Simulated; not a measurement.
SrZn₂ under strains and displacements

Computed with DFT PBEsol, scalar-relativistic, plane waves, PAW.

Cutoff 420 eV; k points 10×10×10 on the computed 6-atom cell (Γ-centred); Gaussian smearing, width 0.10 eV; no spin polarisation.

Reference cell:

```
Sr Zn
1.0
    -2.38950    3.89750    3.91000
     2.38950   -3.89750    3.91000
     2.38950    3.89750   -3.91000
Sr Zn
2 4
Direct
  0.30200 0.05200 0.25000
  0.69800 0.94800 0.75000
  0.27400 0.33500 0.93900
  0.89600 0.33500 0.56100
  0.72600 0.66500 0.06100
  0.10400 0.66500 0.43900
```

Each variant moves atoms of this cell by the vectors given, if any (Å), and then applies a symmetric strain (tensor components, Cartesian axes). The reference cell isn't relaxed at this level. Energies are per atom at zero smearing, counted from the reference cell. Pressure is positive in compression.

1. strain (xx yy zz yz xz xy, %) -1.05 8.70 0.45 0.00 0.00 0.00; moves: Sr1 (0.000, -0.142, -0.079); Sr2 (0.000, -0.142, 0.079); Zn3 (0.000, 0.085, 0.161); Zn4 (0.000, 0.057, 0.068); Zn5 (0.000, 0.057, -0.068); Zn6 (0.000, 0.085, -0.161)
2. strain (xx yy zz yz xz xy, %) 10.06 -1.29 5.35 0.00 0.00 0.00; moves: Sr1 (0.000, 0.000, -0.014); Sr2 (0.000, 0.000, 0.014); Zn3 (0.000, -0.077, 0.095); Zn4 (0.000, 0.077, 0.095); Zn5 (0.000, 0.077, -0.095); Zn6 (0.000, -0.077, -0.095)
3. strain (xx yy zz yz xz xy, %) 0.35 1.84 0.33 -0.26 0.00 0.00; moves: Sr1 (0.000, 0.014, -0.008); Sr2 (0.000, -0.014, 0.008); Zn3 (0.000, 0.045, -0.011); Zn4 (0.000, 0.015, 0.008); Zn5 (0.000, -0.045, 0.011); Zn6 (0.000, -0.015, -0.008)
4. strain (xx yy zz yz xz xy, %) -3.58 -0.60 -0.55 0.00 0.00 -0.53; moves: Sr1 (0.000, 0.000, -0.279); Sr2 (0.000, 0.000, 0.279); Zn3 (0.062, -0.156, -0.164); Zn4 (-0.062, 0.156, -0.164); Zn5 (-0.062, 0.156, 0.164); Zn6 (0.062, -0.156, 0.164)

The reference cell has pressure -2.60 GPa, largest force 0.181 eV/Å and gap none (metal).

| result | ΔE (meV/atom) | P (GPa) | largest force (eV/Å) |
| --- | --- | --- | --- |
| A | 111.6 | -5.32 | 0.07 |
| B | 12.3 | -3.24 | 0.22 |
| C | 120.0 | 3.46 | 1.84 |
| D | 76.2 | -3.43 | 0.48 |

(1) Which variant gave which result?

Answers

(1) A is 2, B is 3, C is 4, D is 1. The pressure falls as the cell grows: from the smallest volume to the largest the variants are 4, 3, 1, 2.

Timing: 5 timed runs behind this (PBEsol single point; inputs of 6 atoms) took 61 s to 1.8 min of wall time each (median 82 s), on one thread (processor not recorded). The program was a development build.
